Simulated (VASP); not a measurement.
# EuS (Fm-3m) in VASP: a series of runs

EuS is run at these levels: PBE+U; tasks: single point, relaxation of cell and atoms, phonons.

All numbers are computed with VASP 6.6.1; they aren't measurements. Logs are shortened: lines on timing, memory, paths and dates and some standing lists are left out, and cuts for length are marked.

**1. The cell of the first run**

The structure is cubic, space group Fm-3m (No. 225). Conventional cell: a = 5.997 Å, b = 5.997 Å, c = 5.997 Å, α = 90.00°, β = 90.00°, γ = 90.00°. Within 3.9 Å of Eu (site symmetry m-3m) lie 6 S at 3.00 Å. Within 3.9 Å of S (site symmetry m-3m) lie 6 Eu at 3.00 Å.

**2. Single point, PBE+U, collinear spin, ferromagnetic start**

Contents of INCAR:

```
PREC     = Accurate       # precision mode
ENCUT    = 600            # plane-wave cutoff, eV
EDIFF    = 1E-6           # SCF threshold, eV
ISMEAR   = 0              # smearing method
SIGMA    = 0.02           # smearing width, eV
LREAL    = F              # projectors in reciprocal space
LASPH    = T              # aspherical terms in the spheres
NELM     = 200            # most SCF steps
ALGO     = Normal         # electronic algorithm
ISIF     = 2              # what is computed and relaxed
LWAVE    = F              # write WAVECAR
LCHARG   = F              # write CHGCAR
ISPIN    = 2              # spin polarisation
MAGMOM   = 7.56 0         # initial moments
LORBIT   = 11             # projections on sites
LMAXMIX  = 6              # l up to which the mixer works
LDAU     = T              # DFT+U
LDAUTYPE = 2            
LDAUL    = 3 -1           # shell
LDAUU    = 6 0            # U, eV
LDAUJ    = 0 0          
LDAUPRINT= 1            
GGA      = PE             # functional
NBANDS   = 22             # bands
GGA_COMPAT= F
```

Contents of KPOINTS:

```
Automatic mesh
0
Gamma
  12 12 12
```

Contents of POSCAR:

```
EuS
1.0
    0.0000000000      2.9983801410      2.9983801410
    2.9983801410      0.0000000000      2.9983801410
    2.9983801410      2.9983801410      0.0000000000
Eu S
1 1
Direct
    0.0000000000      0.0000000000      0.0000000000
    0.5000000000      0.5000000000      0.5000000000
```

Potentials or basis: VASP PAW PBE potentials, release 64 (Eu, S).

Run with:

```sh
$ cat potpaw_PBE.64/Eu/POTCAR potpaw_PBE.64/S/POTCAR > POTCAR
$ mpirun -np 1 vasp_std > vasp.out
```

OUTCAR:

```text
PREC = Accurate
   ENCUT = 600
   EDIFF = 1E-6
   ISMEAR = 0
   LREAL = F
   LASPH = T
   NELM = 200
   ISIF = 2
   ISPIN = 2
   LORBIT = 11
   GGA = PE

 ion  position               nearest neighbor table
   1  0.000  0.000  0.000-   2 3.00   2 3.00   2 3.00   2 3.00   2 3.00   2 3.00
   2  0.500  0.500  0.500-   1 3.00   1 3.00   1 3.00   1 3.00   1 3.00   1 3.00

  LATTYP: Found a face centered cubic cell.
 ALAT       =     5.9967602820

  Lattice vectors:

 A1 = (   0.0000000000,   2.9983801410,   2.9983801410)
 A2 = (   2.9983801410,   0.0000000000,   2.9983801410)
 A3 = (   2.9983801410,   2.9983801410,   0.0000000000)

Analysis of symmetry for initial positions (statically):
=====================================================================
 Subroutine PRICEL returns:
 Original cell was already a primitive cell.

 Routine SETGRP: Setting up the symmetry group for a
 face centered cubic supercell.

 Subroutine GETGRP returns: Found 48 space group operations
 (whereof 48 operations were pure point group operations)
 out of a pool of 48 trial point group operations.

The static configuration has the point symmetry O_h .

Analysis of symmetry for dynamics (positions and initial velocities):
=====================================================================
 Subroutine PRICEL returns:
 Original cell was already a primitive cell.

 Routine SETGRP: Setting up the symmetry group for a
 face centered cubic supercell.

 Subroutine GETGRP returns: Found 48 space group operations
 (whereof 48 operations were pure point group operations)
 out of a pool of 48 trial point group operations.

The dynamic configuration has the point symmetry O_h .

Analysis of structural, dynamic, and magnetic symmetry:
=====================================================================
 Subroutine PRICEL returns:
 Original cell was already a primitive cell.

 Routine SETGRP: Setting up the symmetry group for a
 face centered cubic supercell.

 Subroutine GETGRP returns: Found 48 space group operations
 (whereof 48 operations were pure point group operations)
 out of a pool of 48 trial point group operations.

The overall configuration has the point symmetry O_h .

 Subroutine INISYM returns: Found 48 space group operations
 (whereof 48 operations are pure point group operations),
 and found     1 'primitive' translations

----------------------------------------------------------------------------------------

                                     Primitive cell

  volume of cell :      53.9126

  direct lattice vectors                    reciprocal lattice vectors
     0.000000000  2.998380141  2.998380141    -0.166756707  0.166756707  0.166756707
     2.998380141  0.000000000  2.998380141     0.166756707 -0.166756707  0.166756707
     2.998380141  2.998380141  0.000000000     0.166756707  0.166756707 -0.166756707

  length of vectors
     4.240349861  4.240349861  4.240349861     0.288831090  0.288831090  0.288831090

  position of ions in fractional coordinates (direct lattice)
     0.000000000  0.000000000  0.000000000
     0.500000000  0.500000000  0.500000000
[... 114 lines left out ...]
  energy-cutoff  :      600.00
  volume of cell :       53.91
 maximum number of plane-waves:      1828
 NGX is ok and might be reduce to    36
   NGX = 17   NGY = 17   NGZ = 17

atom =   1  type =  1  l = 3

 onsite density matrix

spin component  1

  0.9754  0.0000 -0.0009 -0.0000  0.0000  0.0000  0.0000
  0.0000  0.9760  0.0000 -0.0000 -0.0000 -0.0000 -0.0000
 -0.0009  0.0000  0.9758  0.0000 -0.0000  0.0000  0.0000
 -0.0000 -0.0000  0.0000  0.9747 -0.0000  0.0000 -0.0000
  0.0000 -0.0000 -0.0000 -0.0000  0.9758  0.0000  0.0009
  0.0000 -0.0000  0.0000  0.0000  0.0000  0.9765 -0.0000
  0.0000 -0.0000  0.0000 -0.0000  0.0009 -0.0000  0.9754

spin component  2

  0.0017 -0.0000  0.0008 -0.0000 -0.0000  0.0000 -0.0000
 -0.0000  0.0000 -0.0000  0.0000 -0.0000  0.0000 -0.0000
  0.0008 -0.0000  0.0013 -0.0000 -0.0000  0.0000 -0.0000
 -0.0000  0.0000 -0.0000  0.0024  0.0000 -0.0000 -0.0000
 -0.0000 -0.0000 -0.0000  0.0000  0.0013 -0.0000 -0.0008
  0.0000  0.0000  0.0000 -0.0000 -0.0000  0.0007  0.0000
 -0.0000 -0.0000 -0.0000 -0.0000 -0.0008  0.0000  0.0017

 occupancies and eigenvectors

  o =  0.0000  v =  0.0000  0.0000  0.0000  0.0000  0.0000  0.0000  0.0000  0.0000 -1.0000 -0.0000  0.0000 -0.0000  0.0000 -0.0000      0.0000  0.0000  0.0000  0.0000  0.0000  0.0000  0.0000  0.0000  0.0000  0.0000  0.0000  0.0000  0.0000  0.0000
  o =  0.0007  v =  0.0000  0.0000  0.0000  0.0000  0.0000  0.0000  0.0000  0.0009 -0.0000 -0.0012 -0.0000  0.7906  0.0003  0.6124      0.0000  0.0000  0.0000  0.0000  0.0000  0.0000  0.0000  0.0000  0.0000  0.0000  0.0000  0.0000  0.0000  0.0000
  o =  0.0007  v =  0.0000  0.0000  0.0000  0.0000  0.0000  0.0000  0.0000 -0.6124 -0.0000  0.7906 -0.0000  0.0012 -0.0003  0.0009      0.0000  0.0000  0.0000  0.0000  0.0000  0.0000  0.0000  0.0000  0.0000  0.0000  0.0000  0.0000  0.0000  0.0000
  o =  0.0007  v =  0.0000  0.0000  0.0000  0.0000  0.0000  0.0000  0.0000 -0.0002  0.0000  0.0002  0.0000 -0.0002  1.0000 -0.0002      0.0000  0.0000  0.0000  0.0000  0.0000  0.0000  0.0000  0.0000  0.0000  0.0000  0.0000  0.0000  0.0000  0.0000
  o =  0.0024  v =  0.0000  0.0000  0.0000  0.0000  0.0000  0.0000  0.0000  0.0002  0.0000  0.0001  1.0000 -0.0002 -0.0000  0.0002      0.0000  0.0000  0.0000  0.0000  0.0000  0.0000  0.0000  0.0000  0.0000  0.0000  0.0000  0.0000  0.0000  0.0000
  o =  0.0024  v =  0.0000  0.0000  0.0000  0.0000  0.0000  0.0000  0.0000  0.0013 -0.0000  0.0010 -0.0003 -0.6124  0.0000  0.7906      0.0000  0.0000  0.0000  0.0000  0.0000  0.0000  0.0000  0.0000  0.0000  0.0000  0.0000  0.0000  0.0000  0.0000
  o =  0.0024  v =  0.0000  0.0000  0.0000  0.0000  0.0000  0.0000  0.0000 -0.7906  0.0000 -0.6124  0.0002 -0.0010 -0.0000  0.0013      0.0000  0.0000  0.0000  0.0000  0.0000  0.0000  0.0000  0.0000  0.0000  0.0000  0.0000  0.0000  0.0000  0.0000
  o =  0.9747  v =  0.7906 -0.0000  0.6124  0.0001  0.0003 -0.0000 -0.0004  0.0000  0.0000  0.0000  0.0000  0.0000  0.0000  0.0000      0.0000  0.0000  0.0000  0.0000  0.0000  0.0000  0.0000  0.0000  0.0000  0.0000  0.0000  0.0000  0.0000  0.0000
  o =  0.9747  v = -0.0004  0.0000 -0.0003  0.0632  0.6111 -0.0000 -0.7890  0.0000  0.0000  0.0000  0.0000  0.0000  0.0000  0.0000      0.0000  0.0000  0.0000  0.0000  0.0000  0.0000  0.0000  0.0000  0.0000  0.0000  0.0000  0.0000  0.0000  0.0000
  o =  0.9747  v = -0.0001  0.0000 -0.0001  0.9980 -0.0387 -0.0000  0.0500  0.0000  0.0000  0.0000  0.0000  0.0000  0.0000  0.0000      0.0000  0.0000  0.0000  0.0000  0.0000  0.0000  0.0000  0.0000  0.0000  0.0000  0.0000  0.0000  0.0000  0.0000
  o =  0.9760  v = -0.0000 -1.0000  0.0000  0.0000 -0.0000 -0.0000 -0.0000  0.0000  0.0000  0.0000  0.0000  0.0000  0.0000  0.0000      0.0000  0.0000  0.0000  0.0000  0.0000  0.0000  0.0000  0.0000  0.0000  0.0000  0.0000  0.0000  0.0000  0.0000
  o =  0.9765  v = -0.0002 -0.0000  0.0002  0.0000  0.0470  0.9982  0.0364  0.0000  0.0000  0.0000  0.0000  0.0000  0.0000  0.0000      0.0000  0.0000  0.0000  0.0000  0.0000  0.0000  0.0000  0.0000  0.0000  0.0000  0.0000  0.0000  0.0000  0.0000
  o =  0.9765  v =  0.6124 -0.0000 -0.7906 -0.0000  0.0016  0.0001  0.0012  0.0000  0.0000  0.0000  0.0000  0.0000  0.0000  0.0000      0.0000  0.0000  0.0000  0.0000  0.0000  0.0000  0.0000  0.0000  0.0000  0.0000  0.0000  0.0000  0.0000  0.0000
  o =  0.9765  v =  0.0012  0.0000 -0.0016  0.0000 -0.7892  0.0595 -0.6113  0.0000  0.0000  0.0000  0.0000  0.0000  0.0000  0.0000      0.0000  0.0000  0.0000  0.0000  0.0000  0.0000  0.0000  0.0000  0.0000  0.0000  0.0000  0.0000  0.0000  0.0000

 number of electron      22.9999998 magnetization       7.0000116

 Free energy of the ion-electron system (eV)
  ---------------------------------------------------
  ext. energy  EPLUGINS =         0.00000000
  ---------------------------------------------------
  free energy    TOTEN  =       -19.14591732 eV

  energy without entropy =      -19.14591732  energy(sigma->0) =      -19.14591732

 E-fermi :   3.2656     XC(G=0):  -9.4605

 val. band max:        3.0624834572   @ k =   0.0000   0.0000   0.0000
 cond. band min:       3.5891354444   @ k =   0.5000   0.5000   0.0000
 fundamental gap:      0.5266519873
 Fermi energy:         3.2656157892

 spin component 1

 k-point     1 :       0.0000    0.0000    0.0000
  band No.  band energies     occupation
      1     -36.5551      1.00000
      2     -15.4393      1.00000
      3     -15.4393      1.00000
      4     -15.4393      1.00000
      5      -9.2226      1.00000
      6       1.1556      1.00000
[... 1193 lines left out ...]
     21      13.1470      0.00000
     22      13.2080      0.00000

 [... further k-points ...]

------------------------ aborting loop because EDIFF is reached ----------------------------------------

  FORCE on cell =-STRESS in cart. coord.  units (eV):
  Direction    XX          YY          ZZ          XY          YZ          ZX
  --------------------------------------------------------------------------------------
  -------------------------------------------------------------------------------------
  Total        0.0120960      0.0120960      0.0120960     -0.0000000      0.0000000     -0.0000000
  in kB        0.3594700      0.3594700      0.3594700     -0.0000000      0.0000000     -0.0000000
  external PRESSURE =       0.3594700 kB  Pullay stress =       0.0000000 kB

 VOLUME and BASIS-vectors are now :
 -----------------------------------------------------------------------------
  energy-cutoff  :      600.00
  volume of cell :       53.91
      direct lattice vectors                 reciprocal lattice vectors
     0.000000000  2.998380141  2.998380141    -0.166756707  0.166756707  0.166756707
     2.998380141  0.000000000  2.998380141     0.166756707 -0.166756707  0.166756707
     2.998380141  2.998380141  0.000000000     0.166756707  0.166756707 -0.166756707

 POSITION                                       TOTAL-FORCE (eV/Angst)
 -----------------------------------------------------------------------------------
      0.00000      0.00000      0.00000         0.000000      0.000000      0.000000
      2.99838      2.99838      2.99838         0.000000      0.000000     -0.000000
 -----------------------------------------------------------------------------------
    total drift:                                0.000000      0.000000      0.000000

  FREE ENERGIE OF THE ION-ELECTRON SYSTEM (eV)
  ---------------------------------------------------
  free  energy   TOTEN  =       -19.1459173159 eV

  energy  without entropy=      -19.1459173159  energy(sigma->0) =      -19.14591732

 total charge

# of ion       s       p       d       f       tot
--------------------------------------------------
    1        2.028   5.788   0.235   6.831  14.882
    2        1.316   2.445   0.000   0.000   3.761
--------------------------------------------------
tot          3.345   8.232   0.235   6.831  18.643

 magnetization (x)

# of ion       s       p       d       f       tot
--------------------------------------------------
    1       -0.016  -0.118   0.043   6.814   6.723
    2       -0.006  -0.055   0.000   0.000  -0.061
--------------------------------------------------
tot         -0.022  -0.173   0.043   6.814   6.663
```

It took 6.2 min on 1 thread of Intel Xeon Platinum 8488C (Sapphire Rapids), shared host; peak memory 0.37 GiB.

Results:

```yaml
Free_energy: -19.1459 eV
Pressure: 0.0 GPa
Band_gap_on_the_k_mesh: 0.53 eV, indirect (least direct gap 0.79 eV)
Net_moment: 7.00 μB per cell
Site_moments: Eu +6.72; S -0.06 μB
Valence_electrons_inside_the_program's_atomic_spheres: Eu 14.88; S 3.76
```

Eigenvalues of the final occupation matrices:
```
    site  spin  trace                         eigenvalues
site 1 f     1   6.83  0.97 0.97 0.97 0.98 0.98 0.98 0.98
site 1 f     2   0.01  0.00 0.00 0.00 0.00 0.00 0.00 0.00
```

Caveat: spin-orbit coupling is left out, which moves the levels of the heavy elements; a cell with one magnetic atom can't hold antiferromagnetic order, which such compounds often take. A k mesh can miss the band edges.

**3. Relaxation of cell and atoms, PBE+U, collinear spin, ferromagnetic start**

Contents of INCAR:

```
SYSTEM = EuS
PREC = Accurate
ENCUT = 600
EDIFF = 1E-7
ISMEAR = 0
SIGMA = 0.02
LREAL = .False.
LASPH = .True.
NELM = 200
ALGO = Normal
ISIF = 3
LWAVE = .False.
LCHARG = .False.
ISPIN = 2
MAGMOM = 7.56 0
LORBIT = 11
LMAXMIX = 6
LDAU = .True.
LDAUTYPE = 2
LDAUL = 3 -1
LDAUU = 6 0
LDAUJ = 0 0
LDAUPRINT = 1
GGA = PE
IBRION = 2
NSW = 80
EDIFFG = -0.001
GGA_COMPAT = .False.
NELMIN = 4
```

Contents of KPOINTS:

```
Automatic mesh
0
Gamma
  12 12 12
  0 0 0
```

POSCAR is that of step 2.

Potentials or basis: VASP PAW PBE potentials, release 64 (Eu, S).

Run with:

```sh
$ cat potpaw_PBE.64/Eu/POTCAR potpaw_PBE.64/S/POTCAR > POTCAR
$ mpirun -np 1 vasp_std > vasp.out
```

Wall time 22 min (1 thread of Intel Xeon Platinum 8488C (Sapphire Rapids), shared host); peak memory 0.36 GiB.

The run converged. Its results:

| Item | Value |
| --- | --- |
| Free energy | -19.1459 eV |
| Relaxed volume | 26.97 Å³/atom |
| Relaxed cell | a = 4.241 Å, b = 4.241 Å, c = 4.241 Å, α = 60.00°, β = 60.00°, γ = 60.00° |
| Space group after relaxing (to 0.05 Å) | Fm-3m (No. 225) |
| Energy gained by relaxing | 0.0 meV/atom |
| Ionic steps | 12 |
| Pressure after relaxing | 0.0 GPa |
| Band gap on the k mesh | 0.53 eV, indirect (least direct gap 0.80 eV) |
| Net moment | 7.00 μB per cell |
| Site moments | Eu +6.72; S -0.06 μB |
| Valence electrons inside the program's atomic spheres | Eu 14.88; S 3.76 |

Final structure:
```
Eu S
1.0
     0.00000    2.99880    2.99880
     2.99880    0.00000    2.99880
     2.99880    2.99880    0.00000
Eu S
1 1
Cartesian
  0.0000 0.0000 0.0000
  2.9988 2.9988 2.9988
```

Levels at points of the mesh, in eV from the valence-band top:
Spin up:
| k point | band 12 | band 13 | band 14 | band 15 | band 16 | band 17 | band 18 | band 19 |
| --- | --- | --- | --- | --- | --- | --- | --- | --- |
| (0.00, 0.00, 0.00) | -0.56 | 0.00 | 0.00 | 0.00 | 1.99 | 2.42 | 2.42 | 2.42 |
| (0.50, 0.00, 0.00) | -0.58 | -0.58 | -0.56 | -0.55 | 4.10 | 4.52 | 5.00 | 5.00 |
| (0.50, 0.50, 0.00) | -0.60 | -0.58 | -0.27 | -0.27 | 0.53 | 4.41 | 4.42 | 5.80 |
Spin down:
| k point | band 4 | band 5 | band 6 | band 7 | band 8 | band 9 | band 10 | band 11 | band 12 | band 13 |
| --- | --- | --- | --- | --- | --- | --- | --- | --- | --- | --- |
| (0.00, 0.00, 0.00) | -16.22 | -12.30 | -1.44 | -1.44 | -1.44 | 2.43 | 3.07 | 3.07 | 3.07 | 4.01 |
| (0.50, 0.00, 0.00) | -16.25 | -11.33 | -3.97 | -2.58 | -2.58 | 4.26 | 5.20 | 5.97 | 5.97 | 7.48 |
| (0.50, 0.50, 0.00) | -16.35 | -11.97 | -2.60 | -1.80 | -1.80 | 1.04 | 5.00 | 5.27 | 6.73 | 7.23 |

Eigenvalues of the final occupation matrices:
| site | spin | trace | eigenvalues |
| --- | --- | --- | --- |
| site 1 f | 1 | 6.83 | 0.97 0.97 0.97 0.98 0.98 0.98 0.98 |
| site 1 f | 2 | 0.01 | 0.00 0.00 0.00 0.00 0.00 0.00 0.00 |

Caveat: spin-orbit coupling is left out, which moves the levels of the heavy elements; a cell with one magnetic atom can't hold antiferromagnetic order, which such compounds often take.

(Part 1 of 2 ends here.)
